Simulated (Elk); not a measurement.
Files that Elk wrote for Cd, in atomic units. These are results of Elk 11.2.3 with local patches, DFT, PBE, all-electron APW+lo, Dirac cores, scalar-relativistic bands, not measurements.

```
CELL_PARAMETERS angstrom
-1.78432 1.78432 1.78432
1.78432 -1.78432 1.78432
1.78432 1.78432 -1.78432
ATOMIC_POSITIONS crystal
Cd 0.00000 0.00000 0.00000
```

Structure from Materials Project entry mp-2647135 (possibly hypothetical), not relaxed further.

The runs use a Γ-centred 13×13×13 k mesh, Fermi–Dirac smearing of 0.0816 eV, R·Kmax = 8 on the mean sphere radius, lmax = 10, no spin polarisation; no run of a second program bears this one out, and levels, gaps and moments can depend on Elk's basis and start.

EVALCORE.OUT

```
Species :    1 (Cd), atom :    1
 n =  1, l =  0, k =  1 :   -973.9083614    
 n =  2, l =  0, k =  1 :   -144.2823695    
 n =  2, l =  1, k =  1 :   -134.2944281    
 n =  2, l =  1, k =  2 :   -127.2211700    
 n =  3, l =  0, k =  1 :   -26.63420839    
 n =  3, l =  1, k =  1 :   -22.63226244    
 n =  3, l =  1, k =  2 :   -21.36894964    
 n =  3, l =  2, k =  2 :   -14.28942672    
 n =  3, l =  2, k =  3 :   -14.03270182    
 n =  4, l =  0, k =  1 :   -3.569611677
```

LINENGY.OUT

```
Species : 1 (Cd), atom : 1
 APW functions :
  l = 0, energy derivative = 0 :   0.1500000000    
  l = 1, energy derivative = 0 :   0.1500000000    
  l = 2, energy derivative = 0 :   0.1500000000    
  l = 3, energy derivative = 0 :   0.1500000000    
  l = 4, energy derivative = 0 :   0.1500000000    
  l = 5, energy derivative = 0 :   0.1500000000    
  l = 6, energy derivative = 0 :   0.1500000000    
  l = 7, energy derivative = 0 :   0.1500000000    
  l = 8, energy derivative = 0 :   0.1500000000    
  l = 9, energy derivative = 0 :   0.1500000000    
  l = 10, energy derivative = 0 :   0.1500000000    
 local-orbital functions :
  l.o. = 1, l = 0, energy derivative = 0 :   0.1500000000    
  l.o. = 1, l = 0, energy derivative = 1 :   0.1500000000    
  l.o. = 2, l = 1, energy derivative = 0 :   0.1500000000    
  l.o. = 2, l = 1, energy derivative = 1 :   0.1500000000    
  l.o. = 3, l = 2, energy derivative = 0 :   0.1500000000    
  l.o. = 3, l = 2, energy derivative = 1 :   0.1500000000    
  l.o. = 4, l = 1, energy derivative = 0 :   0.1500000000    
  l.o. = 4, l = 1, energy derivative = 0 :   -2.137901515    
  l.o. = 5, l = 2, energy derivative = 0 :   0.1500000000    
  l.o. = 5, l = 2, energy derivative = 0 :  -0.9697042122E-01
```

**Question.** The reference level, the Fermi level, lies at 0.21494 Ha. How far below it, in eV, is the 3d5/2 level of the first atom?

**Answer.** 387.70 eV.

Cost: the Elk run behind this took 41 s of wall time on one thread of Arm Neoverse N1. The command was `OMP_NUM_THREADS=1 elk`. The host was shared with other jobs, which can slow a run.
